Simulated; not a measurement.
TiPd3: energy above lowest point against volume scale

All results are calculated. Free energy against uniform scaling of the volume at fixed shape and fractions; periodic cell, basis, potentials, k mesh and filling as listed.

The cell before it is scaled or strained (space group Pm-3m, No. 221):
```
CELL_PARAMETERS angstrom
3.82000 0.00000 0.00000
0.00000 3.82000 0.00000
0.00000 0.00000 3.82000
ATOMIC_POSITIONS crystal
Ti 0.00000 0.00000 0.00000
Pd 0.00000 0.50000 0.50000
Pd 0.50000 0.00000 0.50000
Pd 0.50000 0.50000 0.00000
```

Settings of every row: functional PBE; dispersion D3(BJ)+ATM; potentials norm-conserving; wave cutoff 1155 eV; density cutoff 4620 eV; k mesh 6x6x6; k shift 0x0x0; occupations methfessel paxton; smearing width 0.2 eV; spin none.

Limits: coarse k mesh, up to 40 meV an atom off.

| row | volume scale | V (Å³/atom) | energy above lowest point (meV/atom) |
| --- | --- | --- | --- |
| 1 | 0.92 | 12.821 | 189.6 |
| 2 | 0.9467 | 13.193 | 114.4 |
| 3 | 0.9733 | 13.564 | 60.7 |
| 4 | 1 | 13.936 | ? |
| 5 | 1.0267 | 14.308 | 5.9 |
| 6 | 1.0533 | 14.679 | 0 |
| 7 | 1.08 | 15.051 | 5.7 |

Question: what energy above lowest point should row 4 give?

Worked fit of energy above lowest point. Take u = (V_r/V)^(2/3) − 1 with V_r = 13.936 Å³ an atom, which is twice the finite (Eulerian) strain; such expansions in the strain, on which the Birch-Murnaghan equation of state is built, carry the rest volume and the bulk modulus. The shown rows have u = 0.05717, 0.0372, 0.0182, -0.01741, -0.03404, -0.05002. Least squares give energy above lowest point = 25.41 + 1518.4 × u + 23042 × u² + 11194 × u³ meV/atom; a parabola predicts inner rows, each left out in turn, worse (root mean square 0.61 against 0.07 meV/atom). All shown rows lie on it to the printed digit. Its lowest point lies at u = -0.0338, or V = 14.67 Å³ an atom, and the curvature there gives the bulk modulus at fixed shape and fractions, B = (4/9)(1 + u)² E″(u)/V = 199 GPa. The withheld row has u = 0, so the fit gives 25.41 + 1518.4 × (0) + 23042 × (0)² + 11194 × (0)³ = 25.4 meV/atom.

The calculation gave 25.4 meV/atom. The fit meets it to the printed digit.

Timing: 7 timed runs behind this (inputs of 4 atoms) took 6.4 to 8.2 s of wall time each (median 6.8 s), on one thread (processor not recorded). The program was a development build.
